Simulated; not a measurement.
# TiNi

```
Ti Ni
1.0
     2.98807    0.00000    0.00000
     0.00000    2.98807    0.00000
     0.00000    0.00000    2.98807
Ti Ni
1 1
Direct
  0.50000 0.50000 0.50000
  0.00000 0.00000 0.00000
```

Atoms are numbered in the order listed.

The cell is the one relaxed in the Materials Project (mp-571), not relaxed further here; entries there can be hypothetical.

Spin polarisation is left out, and whether a magnetic state lies lower isn't shown here.

All numbers are computed: DFT, r2SCAN, all-electron LAPW, scalar-relativistic; DFT, r2SCAN, PAW with the program's default frozen-core files, scalar-relativistic.

For LAPW: a Γ-centred 14×14×14 k mesh, Fermi–Dirac smearing of 0.05 eV, basis error target 1 meV/atom, no spin polarisation. PAW takes a cutoff of 500 eV at this cell (files made with PBE, cores remade for this functional). The runs share mesh, smearing and spin set-up. Values come from LAPW unless marked.

```
Density of states at the Fermi level (0.2 eV bin) : 2.51 states/eV per cell
Bader charges (from the PAW run)                  : Ti1 +1.33, Ni2 -1.33 e
Volume per atom                                   : 13.34 Å³
Pressure at this cell                             : 1.0 kbar
```

(1) Löwdin charges (with 0.37 e of the cell spilling out of the atomic basis, so their sizes and signs hang on that basis): what does the calculation give?

(2) Band gap: what does the calculation give?

Answers

(1) Ti1 0.14, Ni2 0.24 e.

(2) none: bands cross the Fermi level, a metal.

Of two timed runs behind this (inputs of 2 atoms), the shorter took 15 s of wall time and the longer 19 s, on one thread (processor not recorded). Launch command: `dft run input.yaml --threads 1 --pin off --max-ram 2048MiB --backend cpu --events-out ev --progress --plain --runs-dir out`. The program was a development build.
